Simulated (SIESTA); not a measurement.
Runs of SIESTA 5.4.2 on CuO (Tenorite). It takes space group Cc (No. 9, monoclinic). The conventional cell has a = 4.689 Å, b = 3.427 Å, c = 5.132 Å, α = 90.00°, β = 99.65°, γ = 90.00°. Around Cu (site symmetry 1) lie 4 O at 1.91 to 2.02 Å. Around O (site symmetry 1) lie 4 Cu at 1.91 to 2.02 Å. 

```csv
task,level,potentials or basis,cell,k mesh,wannier functions,bands left out below,projections,wannier mesh,gap on the mesh (eV),pressure (GPa),largest force (eV/Å)
band structure,LDA,"PseudoDojo 0.4 standard (LDA files), DZP (energy shift 0.003 Ry; two zetas on semicore shells)",as given,10 × 10 × 5,-,-,-,-,none,(a),0.75
Wannier functions,PBEsol,"PseudoDojo 0.4 standard (PBEsol files), DZP (energy shift 0.003 Ry; two zetas on semicore shells)",as given,8 × 8 × 4,25,0,["random"],6 × 6 × 3,none,-1.5,0.78
single point,PBEsol,"PseudoDojo 0.4 standard (PBEsol files), DZP (energy shift 0.003 Ry; two zetas on semicore shells)",as given,10 × 10 × 5,-,-,-,-,none,-1.5,0.78
single point,PBEsol,"PseudoDojo 0.4 standard (PBEsol files), DZP (energy shift 0.003 Ry; two zetas on semicore shells)","atoms moved at random, drawn with an rms of 0.05 Å",10 × 10 × 5,-,-,-,-,none,-0.6,1.60
```

Alike in all rows: no spin polarisation; smearing fermi-dirac 0.05 eV; grid cutoff 800 Ry; energy shift 0.003 Ry.

Q: Estimate the missing entries.

A: (a) -8.0.

Caveats: short orbitals over semicore shells can move pressures by several GPa; the basis of atomic orbitals isn't converged, which shifts pressures, moduli and gaps; the run has no spin polarisation; semilocal functionals often make such compounds metallic where correlation or magnetic order opens a gap, which also shifts bond lengths; the cell is metallic, so the lowest bands form no isolated group (some runs); random starting centres can end in a local minimum of the spread (some runs).

A gap of «none» marks a metal or a gap under the smearing width.

Cost: 4 timed runs behind this (inputs of 4 atoms) took 57 s to 3.1 min of wall time each, on one thread of various Arm Neoverse and Intel Xeon processors. Of these: LDA band structure, 57 s; PBEsol single point (2 runs), 90 s to 1.9 min each. The times give a sense of scale, and aren't a controlled comparison. The hosts were shared with other jobs.
